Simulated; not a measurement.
Space group P4/mmm (No. 123). a = 2.803 Å, b = 2.803 Å, c = 7.676 Å, α = 90.00°, β = 90.00°, γ = 90.00°
```json
{"atom": "Al", "site": "1b", "symmetry": "4/mmm", "x": "0.0000", "y": "0.0000", "z": "0.5000"}
{"atom": "Al", "site": "2h", "symmetry": "4mm", "x": "0.5000", "y": "0.5000", "z": "0.2228"}
{"atom": "Cu", "site": "1a", "symmetry": "4/mmm", "x": "0.0000", "y": "0.0000", "z": "0.0000"}
```

Equation of state of this Al₃Cu structure (not necessarily the ground state), with shape and atoms relaxed at each volume where symmetry leaves them free. It has no gap at any of these volumes. Computed with DFT PBE, scalar-relativistic, plane waves, PAW.

Cutoff 420 eV; k points 16×16×6 on the computed 4-atom cell (Γ-centred); Gaussian smearing, width 0.10 eV; no spin polarisation.

```tsv
V (Å³/atom)	E − E(largest V) (meV/atom)	P (GPa)
13.267	43.50	15.87
13.720	5.94	10.87
14.172	-18.59	6.63
14.624	-32.09	3.05
15.077	-36.26	0.02
15.529	-32.57	-2.54
15.981	-22.25	-4.68
16.584	0.00	-7.00
```

Question: Fit a third-order Birch–Murnaghan equation to E(V).

Answer: V0 = 15.08 Å³/atom, B0 = 92 GPa, B0' = 4.6.

Wall times with 4 atoms in the input, where recorded: PBE fixed-volume relaxation (7 runs), 19 to 23 s each on one thread of Intel Xeon 6975P-C (Granite Rapids); PBE cell relaxation, 27 s on 2 threads of Arm Neoverse V1. This isn't a like-for-like benchmark. The hosts were shared, and the program was a development build.
